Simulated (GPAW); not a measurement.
Cr:

```
Cr
1.0
     2.71400    0.00000    0.00000
    -1.35700    2.35039    0.00000
     0.00000    0.00000    4.41000
Cr
2
Direct
  0.66667 0.33333 0.75000
  0.33333 0.66667 0.25000
```

This isn't the form of Cr at room conditions, which is bcc.

Program: GPAW 26.7.0. Alike in all runs: cell as given; cutoff (eV) 600.

**Question.** Order these runs on this cell by their pressure, lowest first.
A. level PBEsol+U; potentials or basis PAW data sets generated in the run's folder for this functional, pw; spin collinear, ferromagnetic start; U Cr d U = 8 eV; k mesh 10 × 10 × 5; smearing fermi-dirac 0.05 eV; band path GMKGALHA,LM,KH; band points 80
B. level PBEsol+U; potentials or basis PAW data sets generated in the run's folder for this functional, pw; spin collinear, ferromagnetic start; U Cr d U = 4 eV; k mesh 10 × 10 × 5; smearing fermi-dirac 0.05 eV; band path GMKGALHA,LM,KH; band points 80
C. level PBEsol+U; potentials or basis PAW data sets generated in the run's folder for this functional, pw; spin collinear, ferromagnetic start; U Cr d U = 3 eV; k mesh 10 × 10 × 5; smearing fermi-dirac 0.05 eV; band path GMKGALHA,LM,KH; band points 80
D. level PBEsol+U; potentials or basis PAW data sets generated in the run's folder for this functional, pw; spin collinear, ferromagnetic start; U Cr d U = 2 eV; k mesh 10 × 10 × 5; smearing fermi-dirac 0.05 eV; band path GMKGALHA,LM,KH; band points 80
E. level LDA+U; potentials or basis the program's PAW data sets (release 1.2.1) made for this functional, pw; spin collinear, zero start; U Cr d U = 5.3 eV; k mesh 11 × 11 × 6; smearing gaussian 0.01 eV; k mesh for the DOS 16 × 16 × 9; dos width 0.05 eV

**Answer.** E (-17.6 GPa), D (12.6 GPa), C (37.2 GPa), B (47.5 GPa), A (53.3 GPa).

Caveats: the U is typed as a test and isn't derived for this compound; the pressure on the cell as given is tens of GPa (some runs).

Not every run made on this cell is shown here.

Run times: 5 timed runs behind this (inputs of 2 atoms) needed 52 s to 2.5 min of wall time each (median 58 s), on one thread of AMD EPYC 7R43 (Zen 3) or Arm Neoverse V1. The hosts were shared, so the times are rough.
